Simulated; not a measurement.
# Structures of ZnAg: which is lowest?

Plane-wave DFT with scalar-relativistic PAW potentials, cutoff 420 eV, Γ-centred meshes chosen by cell and gap, Gaussian smearing with energies taken to zero width. Every cell was relaxed (cell and atoms) in a run of its own, within the symmetry of its start. Functional: PBE+D3(BJ).

Relaxed structures (starts from databases or built by putting these elements on another compound's sites):
A. P-6m2, 2 atoms in the computed cell, a = 2.863 Å, c = 4.378 Å; sites (symmetry × multiplicity) Zn -6m2 × 1, Ag -6m2 × 1; start: database
B. Pm-3m, 2 atoms in the computed cell, a = 3.127 Å; sites (symmetry × multiplicity) Zn m-3m × 1, Ag m-3m × 1; start: database

**Question.** Rank them by energy. Could pressure change the order?

**Answer.**
```csv
structure,group,E − E(lowest) (meV/atom),V (Å³/atom),gap on mesh (eV)
B,Pm-3m,0.0,15.28,0.00
A,P-6m2,15.1,15.54,0.00
```

B is lowest, 15 meV/atom under A. The lowest is also the densest of these, so pressure wouldn't bring one of the others in at first order. Other structures may lie lower than all of these, and vibrations aren't counted.

Of two timed runs behind this (PBE+D3(BJ) cell relaxation; inputs of 2 atoms), the shorter took 23 s of wall time and the longer 4.4 min, on one thread (processor not recorded). The program was a development build.
